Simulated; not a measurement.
A run of the program is set up as follows.

Contents of input.yaml:

```yaml
crystal:
  lattice:
    - [5.2, 0.0, 0.0]
    - [0.0, 5.2, 0.0]
    - [0.0, 0.0, 5.2]
  atoms:
    - { symbol: Cs, position: [0.0, 0.0, 0.0] }
    - { symbol: Cd, position: [0.5, 0.5, 0.5] }
    - { symbol: Cl, position: [0.5, 0.5, 0.0] }
    - { symbol: Cl, position: [0.5, 0.0, 0.5] }
    - { symbol: Cl, position: [0.0, 0.5, 0.5] }
hamiltonian:
  xc: pbesol
  pseudopotentials: { kind: paw }
kpoints:
  mp_grid: { grid: [5, 5, 5] }
scf:
  occupations: { method: fermi_dirac, width: 0.05 }
  n_extra_bands: 12
output:
  forces: true
  stress: true
  eigenvalues: true
  dos: { projected: true, de: 0.05, nscf_kmesh: { grid: [8, 8, 8] } }
```

Potentials or basis: built-in PAW.

Launch:

```console
$ dft run input.yaml --threads 2 --pin off --max-ram 5632MiB --backend cpu --events-out ev --progress --plain --runs-dir out
```

What does it give for the pressure?

0.1 GPa.

Estimate the band gap on the k mesh.

1.86 eV, indirect (least direct gap 2.28 eV).

States per cell in windows of 1 eV (zero at the valence-band top; states under -8 eV left out):
```tsv
from (eV)	total	Cl 3p	Cd 4d	Cs 5p	Cd 5s	Cs 6s	Cl 3s
-8.0	0.00	0.00	0.00	0.00	0.00	0.00	0.00
-7.0	10.00	0.49	9.27	0.14	0.02	0.00	0.07
-6.0	6.00	0.14	0.18	5.65	0.00	0.01	0.02
-5.0	0.52	0.36	0.01	0.00	0.14	0.00	0.01
-4.0	1.32	0.95	0.06	0.00	0.25	0.00	0.04
-3.0	1.72	1.57	0.04	0.02	0.03	0.00	0.01
-2.0	6.01	5.42	0.16	0.12	0.05	0.12	0.04
-1.0	8.34	8.05	0.16	0.04	0.01	0.00	0.01
0.0	0.10	0.09	0.01	0.00	0.00	0.00	0.00
1.0	0.00	0.00	0.00	0.00	0.00	0.00	0.00
2.0	0.13	0.02	0.00	0.00	0.09	0.00	0.01
3.0	0.35	0.07	0.00	0.00	0.21	0.00	0.03
4.0	0.79	0.19	0.00	0.00	0.44	0.01	0.04
5.0	0.71	0.15	0.00	0.00	0.32	0.01	0.02
6.0	1.36	0.03	0.00	0.00	0.03	0.26	0.03
7.0	5.32	0.13	0.00	0.01	0.08	0.75	0.05
```

Caveat: odd divisions of the mesh miss points on the zone boundary, where band edges often lie, so the gap on the mesh can be too wide; spin-orbit coupling is left out, which moves the levels of the heavy elements; the PAW data sets come from PBE, with cores solved anew for the run's functional, which leaves a small shift of forces and pressure; the density of states is complete only up to the lowest level of the last band computed. Expect the measured gap to be larger: semilocal functionals such as PBEsol lack the derivative discontinuity.

The run behind this (5 atoms in its input) took 4 s of wall time on 2 threads of Intel Xeon Platinum 8259CL (Skylake/Cascade Lake), with a peak memory of 0.48 GiB. The host was shared, so the time is rough. The program was a development build.
